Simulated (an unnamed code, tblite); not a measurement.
## A script for CaO$_{2}$ (GFN1-xTB)

These are simulated results from tblite 0.8.0, not measurements. The cell began as a database structure and was relaxed with r2SCAN in plane waves (unnamed code). All runs are without spin polarisation.

The symmetry is I4/mmm (No. 139, tetragonal); conventional cell a = 3.268 Å, c = 6.734 Å, 11.99 Å³ an atom. Ca has 10 O at 2.43–2.62 Å; O has 1 O at 1.49 Å and 5 Ca at 2.43–2.62 Å.

tblite solves periodic systems at the zone centre alone, so the script builds a cluster of 3×3×2 conventional cells (108 atoms), which folds in a coarse mesh of k points.

The script, run.py:

```python
import json
from ase import Atoms
from ase.build import make_supercell
from ase.units import Bohr, GPa, Hartree
from tblite.interface import Calculator

atoms = Atoms(['Ca', 'O', 'O'],
              cell=[[-1.634233, 1.634233, 3.366883], [1.634233, -1.634233, 3.366883], [1.634233, 1.634233, -3.366883]],
              scaled_positions=[[0.5, 0.5, 0.0], [0.888994, 0.888994, -0.0], [0.111006, 0.111006, -0.0]],
              pbc=True)
cluster = make_supercell(atoms, [[0, 3, 3], [3, 0, 3], [2, 2, 0]])
calc = Calculator('GFN1-xTB', cluster.numbers, cluster.positions / Bohr, lattice=cluster.cell[:] / Bohr, periodic=cluster.pbc)
calc.set('temperature', 0.02 / Hartree)
calc.set('max-iter', 150)
res = calc.singlepoint()
levels = res.get('orbital-energies') * Hartree
nv = round(res.get('orbital-occupations').sum() / 2)
cells = len(cluster) // len(atoms)
out = {'energy_per_cell': res.get('energy') * Hartree / cells, 'homo': levels[nv - 1], 'lumo': levels[nv],
       'stress': (-res.get('virial') * Hartree / cluster.get_volume() / GPa).tolist(), 'charges': res.get('charges')[:len(atoms)].tolist(), 'electrons': 2 * nv / cells}
json.dump(out, open('results.json', 'w'))
for key, value in out.items():
    print(key, value)
```

Command: `python run.py`.

The log:

```
------------------------------------------------------------
  cycle        total energy    energy error   density error
------------------------------------------------------------
      1     -269.6046787984  -2.6935586E+02   9.7460991E-01
      2      943.2588455225   1.2128635E+03   3.6873130E+00
      3     -331.1770931329  -1.2744359E+03   6.0738247E-01
      4     -322.9686905393   8.2084026E+00   5.2154771E-01
      5     -355.9193480906  -3.2950658E+01   1.4018804E-01
      6     -355.8507768400   6.8571251E-02   1.3836223E-01
      7     -355.9482707575  -9.7493917E-02   1.3886867E-01
      8     -356.2333801087  -2.8510935E-01   6.7983004E-02
      9     -356.4123449274  -1.7896482E-01   4.6456643E-02
     10     -356.4910133866  -7.8668459E-02   3.7179433E-02
     11     -356.5191461298  -2.8132743E-02   3.3445367E-02
     12     -356.5695370166  -5.0390887E-02   2.5947531E-02
     13     -356.5962463669  -2.6709350E-02   1.9786605E-02
     14     -356.6230926538  -2.6846287E-02   7.0881240E-03
     15     -356.6259066977  -2.8140439E-03   1.3127978E-03
     16     -356.6260317164  -1.2501870E-04   3.9514749E-04
     17     -356.6260455556  -1.3839198E-05   2.5176928E-04
     18     -356.6260538357  -8.2800902E-06   1.0900698E-04
     19     -356.6260554340  -1.5983196E-06   2.9954470E-05
     20     -356.6260555407  -1.0668606E-07   9.1501136E-06
------------------------------------------------------------

energy_per_cell -269.5635906573719
homo -19.52878417275586
lumo -19.528778609629818
stress [[-9.490570158885687, 8.023198101067029e-06, -2.0619738704364097e-05], [8.02319810119108e-06, -9.49057015887918, -2.0619738574193476e-05], [-2.0619738704439026e-05, -2.061973857411625e-05, -9.822603339454632]]
charges [0.24754702317605082, -0.12376996767361104, -0.12381233888153997]
electrons 14.0
```

The cycle table is in hartree for the whole cluster, and the lines after it are in eV (the energy for one cell). The printed stress is in GPa and positive in compression, and the pressure is its mean diagonal.

GFN1-xTB gives no gap at the points read. On the same cell, plane-wave PBE (unnamed code, 10×10×10 k points and the special points) gives a gap of 3.01 eV and r2SCAN a gap of 3.62 eV; on shared hosts these took about 4.3 and 10 core-seconds on the 3-atom cell. Semilocal gaps usually lie below measured ones. This method closes a gap that PBE finds, a failure in kind.

The same script was run on cells scaled at fixed shape and fractional coordinates:

```tsv
volume (Å³/atom)	energy (meV/atom)	pressure (GPa, positive in compression)	gap (eV)
10.55	-32.8	3.96	0.00
11.27	-31.5	-4.07	0.00
11.99	0.0	-9.60	0.00
12.71	52.3	-13.45	0.00
13.43	119.1	-16.13	0.00
```

A Birch-Murnaghan fit puts the minimum at 10.87 Å³/atom, 9.3 % below the given cell, with a bulk modulus of 122 GPa at fixed shape.

xTB was fitted mostly to molecules, and a small cluster samples few k points, so gaps, pressures and kinks along a curve can be far from a solid's.
